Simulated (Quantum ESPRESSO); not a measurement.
## HfTeS under changes of volume

One of the cells (27.761 Å³/atom); the others are scaled copies at fixed shape and fractional positions:

```
CELL_PARAMETERS angstrom
3.81538 0.00000 0.00000
-1.90769 3.30422 0.00000
0.00000 0.00000 6.60612
ATOMIC_POSITIONS crystal
Hf 0.33333 0.66667 0.02986
Te 0.00000 0.00000 0.74743
S 0.66667 0.33333 0.22271
```

The cell comes from a database or a generator and needn't be the stable form of this composition.

* Program: Quantum ESPRESSO 7.5
* Functional: r2SCAN
* Potentials or basis: SG15 PBE 1.2
* Cutoff: 952 eV
* Density cutoff: 3810 eV
* k mesh: 4 × 4 × 2
* Occupations: fermi-dirac, width 0.05 eV
* Spin: no spin polarisation

| volume (Å³/atom) | energy over the lowest point (meV/atom) | pressure (GPa) | largest force (eV/Å) |
| --- | --- | --- | --- |
| 26.095 | 10.65 | 3.2 | 0.591 |
| 26.650 | 2.43 | 1.4 | 0.312 |
| 27.206 | 0.00 | -0.2 | 0.073 |
| 27.761 | 2.84 | -1.6 | 0.229 |
| 28.316 | 10.51 | -3.0 | 0.465 |
| 28.871 | ? | ? | ? |
| 29.426 | 38.80 | -5.3 | 0.886 |

**Question.** What does the run at 28.871 Å³/atom give?

**Answer.** Energy over the lowest point 22.62 meV/atom; pressure -4.2 GPa; largest force 0.684 eV/Å.

Worked out: A Birch-Murnaghan fit of order 3 (a polynomial in V^(-2/3)) to the other rows has its minimum at 27.18 Å³/atom with B0 = V·E''(V) = 75 GPa and B' = 3.3 at fixed shape and positions, which overstates the stiffness. It gives 22.63 meV/atom at 28.871 Å³/atom, against the run's 22.62, and -dE/dV = -4.1 GPa, against -4.2.

Energies are extrapolated to zero smearing.

Caveats: all runs use coarse meshes; the potentials were made for another functional, which shifts forces and pressure.

Cost: 7 timed runs behind this (r2SCAN single point; inputs of 3 atoms) needed 3.1 to 3.4 min of wall time each (median 3.3 min), on 2 MPI ranks of Arm Neoverse V1. Launch command: `OMP_NUM_THREADS=1 mpirun -n 2 pw.x -nk 2 -in pw.in > pw.out`. The hosts were shared with other jobs, which can slow a run.
